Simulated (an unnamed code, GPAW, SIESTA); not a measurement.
# TiTeSe: programs and potentials compared

```xyz
3
Lattice="3.6851 0.0000 0.0000 -1.8426 3.1914 0.0000 0.0000 0.0000 6.6348" Properties=species:S:1:pos:R:3 pbc="T T T"
Te    1.8426    1.0638    1.6698
Se    0.0000    2.1276    5.1062
Ti    0.0000    0.0000    6.4935
```

The cell comes from a database or a generator and needn't be the stable form of this composition.

Alike in all runs: task band structure; functional PBEsol; k mesh 8 × 8 × 4; occupations fermi-dirac, width 0.05 eV; no spin polarisation; no spin-orbit coupling. Pressure is positive in compression and, in plane waves, holds the error of the finite cutoff, which the unnamed code's Pulay term estimates and takes out.

| program and potentials | plane-wave cutoff (eV) | notes | pressure (GPa) | largest force (eV/Å) |
| --- | --- | --- | --- | --- |
| unnamed code, PAW datasets made for the crystal | 320 | 14.67 valence electrons an atom on average | -2.66 | 0.103 |
| unnamed code, all-electron LAPW, scalar-relativistic | - | - | -2.65 | 0.104 |
| SIESTA, files PseudoDojo sr-pbesol-0.4.1-standard, DZP (energy shift 0.003 Ry; two zetas on semicore shells) | - | atomic basis; 14.67 valence electrons an atom on average | -1.40 | 0.190 |
| GPAW, PAW data sets generated for this functional | 600 | 8 valence electrons an atom on average | -2.82 | 0.073 |

Force on atom 2 (Se), eV/Å:

```csv
program and potentials,x,y,z
"unnamed code, PAW datasets made for the crystal",0.000,0.000,0.103
"unnamed code, all-electron LAPW, scalar-relativistic",0.000,0.000,0.104
"SIESTA, files PseudoDojo sr-pbesol-0.4.1-standard, DZP (energy shift 0.003 Ry; two zetas on semicore shells)",0.000,0.000,-0.190
"GPAW, PAW data sets generated for this functional",0.000,0.000,0.073
```

The pressure spans -2.82 (GPAW, PAW data sets generated for this functional) to -1.40 GPa (SIESTA, files PseudoDojo sr-pbesol-0.4.1-standard, DZP (energy shift 0.003 Ry; two zetas on semicore shells)), with all-electron results at -2.65. Rows in atomic bases carry the error of their basis and grid, which can be large.

Differences between rows come from potentials, basis sets and numerical settings, since the functional is the same but for its coding. Runs on potential files found faulty are left out.

Wall-clock times with 3 atoms in the input: PBEsol band structure in the unnamed code (2 runs), 25 to 33 s each on 2 threads. They ran on various Arm Neoverse and Intel Xeon processors. The times give a sense of scale. The hosts were shared with other jobs. The unnamed code was a development build.
